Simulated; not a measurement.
Set up this calculation, as the native input.

```yaml
Task: relaxation of cell and atoms
Functional: revPBE
Dispersion: D4
Potentials_or_basis: all-electron LAPW, scalar-relativistic
Basis_error_allowed: 0.001 eV/atom
k_mesh: 7 × 7 × 7
Occupations: fermi-dirac, width 0.05 eV
Spin: no spin polarisation
```

SnS:

```xyz
2
Lattice="0.0000 3.2651 3.2651 3.2651 0.0000 3.2651 3.2651 3.2651 0.0000" Properties=species:S:1:pos:R:3 pbc="T T T"
Sn    0.0000    0.0000    0.0000
S     1.6326    1.6326    1.6326
```

Measurements of this composition are mostly on another form, of space group No. 62.

These files were run (other wordings do the same):

input.yaml

```yaml
crystal:
  lattice:
    - [0.0, 3.265142, 3.265142]
    - [3.265142, 0.0, 3.265142]
    - [3.265142, 3.265142, 0.0]
  atoms:
    - { symbol: Sn, position: [0.0, 0.0, 0.0] }
    - { symbol: S, position: [0.25, 0.25, 0.25] }
kpoints:
  mp_grid: { grid: [7, 7, 7] }
scf:
  occupations: { method: fermi_dirac, width: 0.05 }
hamiltonian:
  xc: revpbe
  dispersion: d4
  pseudopotentials: { kind: all_electron, lapw: { basis_error: 0.001 } }
output:
  forces: true
  stress: true
relax:
  f_tol: 0.01
  max_steps: 60
  cell: {}
```

Potentials or basis: all-electron LAPW, scalar-relativistic.

Launch:

```bash
$ dft run input.yaml --threads 1 --pin off --max-ram 3072MiB --backend cpu --events-out ev --progress --plain --runs-dir out
```

Results of the run:

```
Relaxed volume                         : 33.65 Å³/atom
Relaxed cell                           : a = 4.566 Å, b = 4.566 Å, c = 4.566 Å, α = 60.00°, β = 60.00°, γ = 60.00°
Space group after relaxing (to 0.05 Å) : F-43m (No. 216)
Energy gained by relaxing              : 4.8 meV/atom
Ionic steps                            : 4
Pressure after relaxing                : 0.0 GPa
```

Wall time 13 s on 1 thread of Intel(R) Xeon(R) Platinum 8488C (Sapphire Rapids), on a shared host, peak memory 0.32 GiB.
